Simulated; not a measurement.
What moves the pressure of BeS?

```
CELL_PARAMETERS angstrom
0.00000 2.42500 2.42500
2.42500 0.00000 2.42500
2.42500 2.42500 0.00000
ATOMIC_POSITIONS crystal
Be 0.00000 0.00000 0.00000
S 0.75000 0.75000 0.75000
```

Atom numbers follow the list: Be1, S2.

The conventional cell has a = 4.850 Å, b = 4.850 Å, c = 4.850 Å, α = 90.00°, β = 90.00°, γ = 90.00°. Be (atom 1) has 4 S at 2.10 Å as nearest neighbours. S (atom 2) is surrounded by 4 Be at 2.10 Å.

The cell is COD entry 9008836, as deposited and not checked against the literature; nothing was relaxed. It is an old determination, and later ones may differ.

Computed with DFT, PBE, all-electron LAPW, scalar-relativistic.

Numerical set-up: a Γ-centred 9×9×9 k mesh, Fermi–Dirac smearing of 0.02 eV, basis error target 0.25 meV/atom, no spin polarisation.

In this reference run the pressure is 1.5 GPa (positive in compression). Each change below is made alone, on the same k mesh, with fractional coordinates held unless an atom is moved; x, y and z are the Cartesian axes.

**Question.** One change shifts the pressure by -1.9 GPa. Which?
A. atom 2 (S) moved by (0.0849, 0.0849, 0.0000) Å
B. volume scaled by 0.98
C. equal xy, yz and zx engineering shear strains of +3 %
D. volume scaled by 1.02
E. z strained by +4 % at fixed volume

**Answer.** D. The others give: atom 2 (S) moved by (0.0849, 0.0849, 0.0000) Å, +0.8 GPa; volume scaled by 0.98, +2.1 GPa; equal xy, yz and zx engineering shear strains of +3 %, +0.3 GPa; z strained by +4 % at fixed volume, 0.0 GPa.

Cost: 6 timed runs behind this (inputs of 2 atoms) took 3.2 to 25 s of wall time each (median 8 s), on one thread of Intel Xeon 6975P-C (Granite Rapids), where recorded. Some hosts were shared, so the times are rough. The program was a development build.
